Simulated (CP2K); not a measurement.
## Rh in CP2K: the effect of functional

The system is Rh.

```
CELL_PARAMETERS angstrom
2.68397 0.00000 0.00000
1.34198 2.32438 0.00000
1.34198 0.77479 2.19145
ATOMIC_POSITIONS crystal
Rh 0.00000 0.00000 0.00000
```

Alike in all runs:

| Property | Result |
| --- | --- |
| Program | CP2K 2026.2 |
| Task | band structure |
| Potentials or basis | POTENTIAL_UZH Rh GTH-PBE-q17; TZVP-MOLOPT-PBE-GTH basis |
| Density cutoff | 9184 eV |
| k mesh | 12 × 12 × 12 |
| Occupations | fermi-dirac, width 0.05 eV |
| Spin | no spin polarisation |

Problem. One run gave: pressure 2.4 GPa. Which functional did it use?
A. WC
B. r2SCAN
C. vdW-DF2
D. LDA
E. revPBE

Solution. B.

| functional | pressure (GPa) |
| --- | --- |
| PBE | 9.7 |
| LDA | -7.0 |
| PBEsol | -1.2 |
| vdW-DF2 | 33.1 |
| WC | 1.1 |
| revPBE | 12.9 |
| r2SCAN | 2.4 |

Caveats: the basis of atomic orbitals isn't converged, which shifts pressures, moduli and gaps; the potentials were made for another functional, which shifts forces and pressure (some runs); the pressure on the cell as given is tens of GPa (some runs).

Timing: 7 timed runs behind this needed 2 to 4.4 min of wall time each (median 2 min), on one thread of Arm Neoverse V2. Of these: PBE band structure, 2 min; LDA band structure, 2 min; WC band structure, 2 min; r2SCAN band structure, 4.4 min. Each time covers all that its run computed. The hosts were shared, so the times are rough.
